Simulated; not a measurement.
# CaGe2 (R-3m): reference runs

How does CaGe2 come out in PBE? The cell is run as given and disturbed.

Everything below comes from runs of the program. Logs are shortened: lines on timing, memory, paths and dates and some standing lists are left out, and cuts for length are marked.

**1. The structure**

Symmetry: R-3m, No. 166, trigonal system. Conventional cell: a = 4.049 Å, b = 4.049 Å, c = 30.463 Å, α = 90.00°, β = 90.00°, γ = 120.00°. Around Ge (site symmetry 3m) lie 3 Ge at 2.56 Å. Around Ge (site symmetry 3m) lie 3 Ge at 2.60 Å. Ca (site symmetry 3m) has 7 Ge at 3.04 to 3.18 Å as nearest neighbours.

The cell comes from a database or a generator and needn't be the stable form of this composition.

**2. Single point, PBE**

File input.yaml:

```yaml
crystal:
  lattice:
    - [2.0246378771, 1.1689252233, 10.154470322]
    - [-2.0246378771, 1.1689252233, 10.154470322]
    - [0.0, -2.3378504467, 10.154470322]
  atoms:
    - { symbol: Ge, position: [0.350499, 0.350499, 0.350499] }
    - { symbol: Ge, position: [0.649501, 0.649501, 0.649501] }
    - { symbol: Ge, position: [0.185173, 0.185173, 0.185173] }
    - { symbol: Ge, position: [0.814827, 0.814827, 0.814827] }
    - { symbol: Ca, position: [0.080762, 0.080762, 0.080762] }
    - { symbol: Ca, position: [0.919238, 0.919238, 0.919238] }
hamiltonian:
  xc: pbe
  pseudopotentials: { kind: paw }
kpoints:
  mp_grid: { grid: [8, 8, 8] }
scf:
  occupations: { method: fermi_dirac, width: 0.05 }
output:
  forces: true
  stress: true
  eigenvalues: true
  write_density: true
  write_potential: true
  elf: true
  volumetric_format: npy
```

Potentials or basis: built-in PAW.

The run is started by

```
dft run input.yaml --threads 2 --pin off --max-ram 5120MiB --backend cpu --events-out ev --progress --plain --runs-dir out
```

The log of the run:

```text
Warning: RAYON_NUM_THREADS=2 ignored (pool sized by the plan → 2); use --threads N
basis.fft_grid_basis auto: the FFT boxes are laid along the combinations [[1, -1, 0], [0, 1, 0], [0, -1, 1]] of the cell's own vectors, 4.049, 10.420 and 4.049 Å long. The dense box has 30×72×30 points. Along the cell's own vectors, as sized, it would have 72×72×72, 5.76 times as many. Of the 12 symmetry operations that the crystal satisfies within crystal.symmetry.tolerance (time reversal apart; of a slab, those that keep its plane) the dense box along the cell's own vectors carries 12, and the one as laid loses 8 of those. basis.fft_grid_basis: typed keeps the cell's own vectors: state it where this run's energies or levels are differenced outside the engine with another run's, or held beside a run that keeps those vectors. Those combinations have planes normal to reciprocal vector 3, as the cell's own vectors have. Each planar average written beside output.write_density, output.write_potential has a row for each plane of the box: 30. The volumetric files lie along those combinations, not along the cell's own vectors: a cube or XSF file states them, and fields.json those of NumPy files.
Engine: dft, x86_64-unknown-linux-gnu
Pseudopotentials: kind: paw
Pseudopotential: Ge, paw, valence charge 14, recommended cutoff 420 eV (normal), Ge.paw
Pseudopotential: Ca, paw, valence charge 10, recommended cutoff 420 eV (normal), Ca.paw
Functional definition: PBE
  parameter kappa = 0.804
  parameter beta = 0.06672455060314922
  exchange = pbe_x(kappa = kappa, mu = beta*pi^2/3)
  correlation = pbe_c(beta = beta)
Crystal: 6 atoms, lattice volume = 144.192 Å³
Basis set: ecut = 420 eV, 2811 PW (Γ), FFT grids on a1−a2, a2, −a2+a3, exchange–correlation on 60×144×60 points (8 copies of the dense FFT grid, shifted against one another)
Bands: 46, of which v1, the nominal top of the filled ones, is band 38 counted from 1 (37 counted from 0)
Symmetry: 12 space group operations
Space group: R-3m (ITA 166), of the structure as read, at distance tolerance 5.2e-5 Å
k-points: 65 of 512
Non-local potential: Ge, projectors of the file, l = 0: 2, l = 1: 2, l = 2: 3, l = 3: 1
Non-local potential: Ca, projectors of the file, l = 0: 3, l = 1: 2, l = 2: 2
PAW form: soft (Blöchl's): semilocal exchange-correlation on the pseudo side does not see the compensation charge
PAW one-centre angular grid: Ge, 590 points (default); XC on 64 Gauss nodes
PAW one-centre angular grid: Ca, 110 points (default); XC on 64 Gauss nodes
Initial density: superposition of atomic densities (neutral atoms: chi_scale 0, normalization atom), corrected by the library's trained network
Initial wavefunctions: pseudopotential atomic-orbital guess
Functional: x = pbe(κ = 0.804, μ = 0.2195149727645171), c = pbe(β = 0.06672455060314922)
SCF iter   1: F=—  HF=-20816.581368 eV  |F-HF|=—  |Δ(HF+E_count)|=         —  Δρ=2.68e-3  dr2=2.34e-2  ethr=1.77e-3  ⟨swp⟩=9.6  Hψ=13052  notcnv=0  defer=7
preconditioner: auto → Kerker (q_TF=auto, 2.452 Å⁻¹)  [metal: Δε(μ)=0.060 eV  Ē_g=20.806 eV  σ=0.050 eV  W_gap=0.28  n_scr=42 (ndim 8)  ℏωp=26.2 eV  f_vac=0.002  D(μ)=0.89/eV (n_scr^D=2)]
SCF iter   2: F=—  HF=-20816.580425 eV  |F-HF|=—  |Δ(HF+E_count)|=   9.43e-4  Δρ=1.77e-3  dr2=1.52e-2  ethr=3.08e-5  ⟨swp⟩=1.8  Hψ=3658  notcnv=0  defer=12
SCF iter   3: F=—  HF=-20816.578412 eV  |F-HF|=—  |Δ(HF+E_count)|=   2.01e-3  Δρ=3.99e-4  dr2=1.62e-3  ethr=2.00e-5  ⟨swp⟩=2.0  Hψ=3569  notcnv=0  defer=12
SCF iter   4: F=—  HF=-20816.578229 eV  |F-HF|=—  |Δ(HF+E_count)|=   1.83e-4  Δρ=2.40e-4  dr2=5.65e-4  ethr=2.13e-6  ⟨swp⟩=2.0  Hψ=4539  notcnv=0  defer=12
SCF iter   5: F=—  HF=-20816.578158 eV  |F-HF|=—  |Δ(HF+E_count)|=   7.08e-5  Δρ=1.31e-4  dr2=2.77e-4  ethr=7.43e-7  ⟨swp⟩=2.0  Hψ=3663  notcnv=0  defer=12
SCF iter   6: F=—  HF=-20816.578108 eV  |F-HF|=—  |Δ(HF+E_count)|=   5.00e-5  Δρ=7.43e-5  dr2=2.63e-5  ethr=3.64e-7  ⟨swp⟩=2.0  Hψ=3200  notcnv=0  defer=12
SCF iter   7: F=—  HF=-20816.578119 eV  |F-HF|=—  |Δ(HF+E_count)|=   1.09e-5  Δρ=2.56e-5  dr2=1.33e-6  ethr=3.46e-8  ⟨swp⟩=2.8  Hψ=5190  notcnv=0  defer=31
SCF iter   8: F=—  HF=-20816.578120 eV  |F-HF|=—  |Δ(HF+E_count)|=   5.73e-7  Δρ=1.27e-5  dr2=2.30e-7  ethr=1.75e-9  ⟨swp⟩=2.0  Hψ=5273  notcnv=0  defer=33
SCF iter   9: F=-20816.578119 eV  HF=-20816.578119 eV  |F-HF|=1.05e-8  |Δ(HF+E_count)|=   1.45e-7  Δρ=4.67e-6  dr2=3.54e-8  ethr=1.32e-10  ⟨swp⟩=12.8  Hψ=20679  notcnv=0
SCF 1 converged in 9 iterations: F = -20816.578119 eV  dr2 = 3.54e-8
  Residual-converged pass: ⟨swp⟩=1.0  Hψ=3250  notcnv=0  max |occ|·‖R‖ = 7.1e-9 eV (tolerance 1.0e-8 eV)  dr2=3.54e-8  dr2_onsite=1.26e-8  max |Δocc| = 5.4e-11
SCF converged after 9 iterations
Free energy (F): -20816.578119 eV
Harris-Foulkes:  -20816.578119 eV  (|F-HF|=1.05e-8)
Internal energy: -20816.570561 eV  (E = F + TS)
E sigma→0 (E₀):  -20816.574340 eV
Entropy (-TS):   -0.007558 eV (-1.260 meV/atom)
Fermi energy:    8.922987 eV
--- Per-component energies (eV) ---
  E_band       = -847.110001
  E_kinetic    = 1001.674903
  E_local      = -11478.268548  (includes V_loc(G=0)·N_el)
  E_nonlocal   = 1797.199517
  E_hartree    = 4904.429116
  E_xc         = -577.750021
  E_vxc        = -602.073987  (∫ρ·V_xc dr)
  E_paw        = -9792.548221  (= ΣΔE_a)
  E_vpaw       = -1374.507469  (= ΣTr[D̂ρ^β])
  E_aug_tail   = 0.001180  (compensation charges beyond the density's cutoff)
  E_ewald      = -6671.308487
  E_smearing   = -0.007558  (= −TS)
  E_closure    = -0.000000  (closes the sum)
  Σ components = -20816.578119   (vs F -20816.578119, Δ=0.00e0)
--- Forces (eV/Å), atoms counted from 1 ---
  atom   1  Ge     0.00000000     0.00000000    -0.03776582
  atom   2  Ge    -0.00000000    -0.00000000     0.03776582
  atom   3  Ge     0.00000000     0.00000000    -0.05961015
  atom   4  Ge     0.00000000    -0.00000000     0.05961015
  atom   5  Ca     0.00000000     0.00000000    -0.01021923
  atom   6  Ca     0.00000000    -0.00000000     0.01021923
  max |Σ_I F_I| component: 2.26e-17 eV/Å
--- Stress (GPa, compression-positive) ---
       -0.011757       0.000000       0.000000
        0.000000      -0.011757       0.000000
        0.000000       0.000000      -0.100424
  P = ⅓ Tr σ = -0.0413 GPa (-0.413 kbar)
--- Band table (eV; the first three rows and the last of 65) ---
  k-point 0: bands = ["-32.6798", "-32.6796", "-16.0739", "-16.0739", "-16.0033", "-16.0033", "-15.9354", "-15.9006", "-15.8735", "-15.8735", "-15.8458", "-15.8458", "-15.6975", "-15.6975", "-15.6445", "-15.6445", "-15.5775", "-15.5284", "-15.5264", "-15.5264", "-15.4817", "-15.4817", "-13.7574", "-13.7429", "-13.6642", "-13.6642", "-13.6636", "-13.6636", "-2.9942", "-2.3744", "2.2693", "3.7830", "6.5298", "7.6315", "7.6315", "8.2915", "8.2915", "8.8265", "9.2594", "9.8947", "9.8947", "10.3231", "10.9005", "10.9005", "10.9272", "11.8535"]
  k-point 1: bands = ["-32.6789", "-32.6787", "-16.0752", "-16.0707", "-15.9997", "-15.9963", "-15.9343", "-15.9081", "-15.8788", "-15.8746", "-15.8455", "-15.8447", "-15.6986", "-15.6938", "-15.6412", "-15.6380", "-15.5777", "-15.5355", "-15.5303", "-15.5253", "-15.4832", "-15.4819", "-13.7534", "-13.7398", "-13.6774", "-13.6771", "-13.6671", "-13.6665", "-2.8227", "-2.2155", "2.3755", "3.5960", "6.3137", "6.7174", "6.9161", "7.3122", "7.9189", "8.9903", "9.7670", "9.9642", "10.1489", "10.8987", "11.0900", "11.3120", "11.4593", "11.4873"]
  k-point 2: bands = ["-32.6767", "-32.6765", "-16.0770", "-16.0605", "-15.9926", "-15.9791", "-15.9365", "-15.9220", "-15.8918", "-15.8742", "-15.8485", "-15.8434", "-15.7000", "-15.6831", "-15.6339", "-15.6219", "-15.5772", "-15.5530", "-15.5410", "-15.5227", "-15.4885", "-15.4824", "-13.7438", "-13.7322", "-13.7097", "-13.7086", "-13.6740", "-13.6737", "-2.3228", "-1.7475", "2.3853", "2.8939", "4.8962", "5.9486", "6.7328", "7.1369", "7.3284", "8.0272", "9.2386", "10.0315", "10.3512", "10.6187", "10.9318", "11.4050", "11.6268", "12.2804"]
  k-point 64: bands = ["-32.6797", "-32.6797", "-16.0739", "-16.0739", "-16.0033", "-16.0033", "-15.9354", "-15.9006", "-15.8735", "-15.8735", "-15.8458", "-15.8458", "-15.6975", "-15.6975", "-15.6445", "-15.6445", "-15.5775", "-15.5284", "-15.5264", "-15.5264", "-15.4817", "-15.4817", "-13.7510", "-13.7494", "-13.6644", "-13.6644", "-13.6634", "-13.6634", "-2.9601", "-2.4260", "2.7919", "3.0160", "7.6834", "7.6883", "7.6883", "7.9739", "8.1493", "8.1493", "9.1950", "9.4807", "10.3216", "10.3216", "10.8744", "10.8744", "11.3793", "11.3793"]
```

Run time: 17 s. Hardware: 2 threads of AMD EPYC 7R43 (Zen 3), shared host; peak memory 0.67 GiB.

What came out:

```yaml
Free_energy: -20816.5781 eV
Pressure: 0.0 GPa
Largest_force: 0.060 eV/Å
Band_gap_on_the_k_mesh: none (metal or under the smearing width)
```

Forces on the atoms (eV/Å):
```
Ge   0.000  0.000 -0.038
Ge   0.000  0.000  0.038
Ge   0.000  0.000 -0.060
Ge   0.000  0.000  0.060
Ca   0.000  0.000 -0.010
Ca   0.000  0.000  0.010
```

Stress tensor (GPa, compression positive):
```
-0.01  0.00  0.00
 0.00 -0.01  0.00
 0.00  0.00 -0.10
```

Levels at points of the mesh, in eV from the Fermi level:
```tsv
k point	band 36	band 37	band 38	band 39	band 40	band 41
(0.00, 0.00, 0.00)	-0.63	-0.63	-0.10	0.34	0.97	0.97
(0.00, 0.00, -0.50)	-2.17	-1.97	-1.78	0.20	0.34	0.36
(0.00, -0.50, -0.50)	-2.30	-2.14	-1.96	0.05	0.36	1.51
(-0.50, -0.50, -0.50)	-0.95	-0.77	-0.77	0.27	0.56	1.40
```

**3. Single point, PBE (atoms moved at random, drawn with an rms of 0.05 Å)**

File input.yaml:

```yaml
crystal:
  lattice:
    - [2.0246378771, 1.1689252233, 10.154470322]
    - [-2.0246378771, 1.1689252233, 10.154470322]
    - [0.0, -2.3378504467, 10.154470322]
  atoms:
    - { symbol: Ge, position: [0.342069, 0.347836, 0.360967] }
    - { symbol: Ge, position: [0.6605, 0.642578, 0.64394] }
    - { symbol: Ge, position: [0.18708, 0.18838, 0.177624] }
    - { symbol: Ge, position: [0.826535, 0.811005, 0.805476] }
    - { symbol: Ca, position: [0.084452, 0.074608, 0.078791] }
    - { symbol: Ca, position: [0.929937, 0.908615, 0.91868] }
hamiltonian:
  xc: pbe
  pseudopotentials: { kind: paw }
kpoints:
  mp_grid: { grid: [8, 8, 8] }
scf:
  occupations: { method: fermi_dirac, width: 0.05 }
output:
  forces: true
  stress: true
  eigenvalues: true
```

Potentials or basis: built-in PAW.

The run is started by

```
dft run input.yaml --threads 2 --pin off --max-ram 5120MiB --backend cpu --events-out ev --progress --plain --runs-dir out
```

The log of the run:

```text
Warning: RAYON_NUM_THREADS=2 ignored (pool sized by the plan → 2); use --threads N
basis.fft_grid_basis auto: the FFT boxes are laid along the combinations [[1, 0, -1], [0, 1, -1], [0, 0, 1]] of the cell's own vectors, 4.049, 4.049 and 10.420 Å long. The dense box has 30×30×72 points. Along the cell's own vectors, as sized, it would have 72×72×72, 5.76 times as many. basis.fft_grid_basis: typed keeps the cell's own vectors: state it where this run's energies or levels are differenced outside the engine with another run's, or held beside a run that keeps those vectors.
[... 9 set-up lines as earlier in the session ...]
Crystal: 6 atoms, lattice volume = 144.192 Å³
Basis set: ecut = 420 eV, 2811 PW (Γ), FFT grids on a1−a3, a2−a3, a3, exchange–correlation on 60×60×144 points (8 copies of the dense FFT grid, shifted against one another)
Bands: 46, of which v1, the nominal top of the filled ones, is band 38 counted from 1 (37 counted from 0)
Symmetry: 1 space group operations
Space group: P1 (ITA 1), of the structure as read, at distance tolerance 5.2e-5 Å
k-points: 260 of 512 (time reversal used)
[... 8 set-up lines as earlier in the session ...]
[... 17 lines left out ...]
Entropy (-TS):   -0.007713 eV (-1.285 meV/atom)
Fermi energy:    8.911816 eV
--- Per-component energies (eV) ---
  E_band       = -847.356549
  E_kinetic    = 1001.717086
  E_local      = -11484.014922  (includes V_loc(G=0)·N_el)
  E_nonlocal   = 1797.194557
  E_hartree    = 4907.146797
  E_xc         = -577.770952
  E_vxc        = -602.100259  (∫ρ·V_xc dr)
  E_paw        = -9792.519463  (= ΣΔE_a)
  E_vpaw       = -1374.454923  (= ΣTr[D̂ρ^β])
  E_aug_tail   = 0.001187  (compensation charges beyond the density's cutoff)
  E_ewald      = -6668.298058
  E_smearing   = -0.007713  (= −TS)
  E_closure    = 0.000000  (closes the sum)
  Σ components = -20816.551483   (vs F -20816.551483, Δ=0.00e0)
--- Forces (eV/Å), atoms counted from 1 ---
  atom   1  Ge     0.36010535     0.39277022    -0.12760708
  atom   2  Ge    -0.30673043    -0.34996383     0.06866530
  atom   3  Ge     0.23878876     0.01060369    -0.00350058
  atom   4  Ge    -0.20221337    -0.06947414    -0.01664999
  atom   5  Ca    -0.03865911    -0.03792831     0.13991156
  atom   6  Ca    -0.05129063     0.05399153    -0.06082632
  max |Σ_I F_I| component: 7.12e-6 eV/Å
--- Stress (GPa, compression-positive) ---
        0.193928      -0.052317       0.336484
       -0.052317       0.044371       0.207992
        0.336485       0.207992      -0.205816
  P = ⅓ Tr σ = 0.0108 GPa (0.108 kbar)
--- Band table (eV; the first three rows and the last of 260) ---
  k-point 0: bands = ["-32.6940", "-32.6759", "-16.1000", "-16.0823", "-16.0213", "-16.0183", "-15.9530", "-15.9171", "-15.8920", "-15.8866", "-15.8731", "-15.8514", "-15.6918", "-15.6839", "-15.6340", "-15.6337", "-15.5662", "-15.5197", "-15.5147", "-15.5119", "-15.4738", "-15.4660", "-13.7654", "-13.7446", "-13.6803", "-13.6760", "-13.6616", "-13.6596", "-3.0087", "-2.3710", "2.2626", "3.7904", "6.5294", "7.4639", "7.7476", "8.2567", "8.3829", "8.8210", "9.2526", "9.7545", "9.9534", "10.3292", "10.8736", "10.9431", "10.9562", "11.8542"]
  k-point 1: bands = ["-32.6931", "-32.6750", "-16.1002", "-16.0791", "-16.0164", "-16.0143", "-15.9513", "-15.9254", "-15.8966", "-15.8874", "-15.8727", "-15.8508", "-15.6912", "-15.6823", "-15.6305", "-15.6269", "-15.5664", "-15.5257", "-15.5172", "-15.5136", "-15.4745", "-15.4667", "-13.7615", "-13.7412", "-13.6936", "-13.6790", "-13.6732", "-13.6646", "-2.8405", "-2.2118", "2.3702", "3.6111", "6.3593", "6.7246", "6.9122", "7.2130", "7.9509", "8.9609", "9.7104", "9.9682", "10.1765", "10.8545", "11.0757", "11.3051", "11.4813", "11.5178"]
  k-point 2: bands = ["-32.6909", "-32.6728", "-16.1002", "-16.0683", "-16.0100", "-15.9995", "-15.9487", "-15.9440", "-15.9084", "-15.8880", "-15.8742", "-15.8506", "-15.6912", "-15.6736", "-15.6231", "-15.6104", "-15.5664", "-15.5422", "-15.5289", "-15.5110", "-15.4777", "-15.4690", "-13.7523", "-13.7331", "-13.7255", "-13.7056", "-13.6861", "-13.6717", "-2.3533", "-1.7422", "2.4003", "2.9277", "4.9194", "5.9299", "6.6535", "7.1357", "7.3599", "8.0471", "9.1676", "10.0333", "10.3538", "10.6247", "10.8989", "11.4110", "11.6320", "12.2820"]
  k-point 259: bands = ["-32.6940", "-32.6759", "-16.1000", "-16.0823", "-16.0213", "-16.0183", "-15.9530", "-15.9171", "-15.8920", "-15.8866", "-15.8731", "-15.8514", "-15.6918", "-15.6839", "-15.6340", "-15.6337", "-15.5662", "-15.5197", "-15.5147", "-15.5119", "-15.4738", "-15.4660", "-13.7626", "-13.7474", "-13.6804", "-13.6760", "-13.6616", "-13.6596", "-2.9762", "-2.4209", "2.7523", "3.0560", "7.4852", "7.7135", "7.8364", "7.9457", "8.0819", "8.2612", "9.1878", "9.4993", "10.1006", "10.4194", "10.8624", "10.9893", "11.3602", "11.3811"]
```

Wall time 68 s (2 threads of AMD EPYC 7R43 (Zen 3), shared host); peak memory 1.3 GiB.

Results:

- Free energy: -20816.5515 eV
- Pressure: 0.0 GPa
- Largest force: 0.548 eV/Å
- Band gap on the k mesh: none (metal or under the smearing width)

Forces in eV/Å, atoms in the order of the input:
```
Ge   0.360  0.393 -0.128
Ge  -0.307 -0.350  0.069
Ge   0.239  0.011 -0.004
Ge  -0.202 -0.069 -0.017
Ca  -0.039 -0.038  0.140
Ca  -0.051  0.054 -0.061
```

Stress tensor (GPa, compression positive):
```
 0.19 -0.05  0.34
-0.05  0.04  0.21
 0.34  0.21 -0.21
```

Levels at points of the mesh, in eV from the Fermi level:
| k point | band 35 | band 36 | band 37 | band 38 | band 39 | band 40 | band 41 | band 42 |
| --- | --- | --- | --- | --- | --- | --- | --- | --- |
| (0.00, 0.00, 0.00) | -1.16 | -0.66 | -0.53 | -0.09 | 0.34 | 0.84 | 1.04 | 1.42 |
| (0.00, 0.00, -0.50) | -2.83 | -2.14 | -1.95 | -1.73 | 0.13 | 0.37 | 0.41 | 1.96 |
| (0.00, -0.50, 0.00) | -2.79 | -2.12 | -1.97 | -1.78 | 0.18 | 0.37 | 0.42 | 2.00 |
| (0.00, -0.50, -0.50) | -2.76 | -2.42 | -2.15 | -1.88 | 0.11 | 0.40 | 1.56 | 1.77 |
| (-0.50, 0.00, 0.00) | -2.74 | -2.18 | -1.88 | -1.87 | 0.23 | 0.34 | 0.38 | 2.10 |
| (-0.50, 0.00, -0.50) | -2.81 | -2.30 | -2.09 | -1.95 | 0.03 | 0.37 | 1.57 | 1.80 |
| (-0.50, -0.50, 0.00) | -2.84 | -2.25 | -2.11 | -1.92 | -0.01 | 0.36 | 1.53 | 1.81 |
| (-0.50, -0.50, -0.50) | -1.08 | -0.97 | -0.83 | -0.65 | 0.28 | 0.59 | 1.19 | 1.51 |
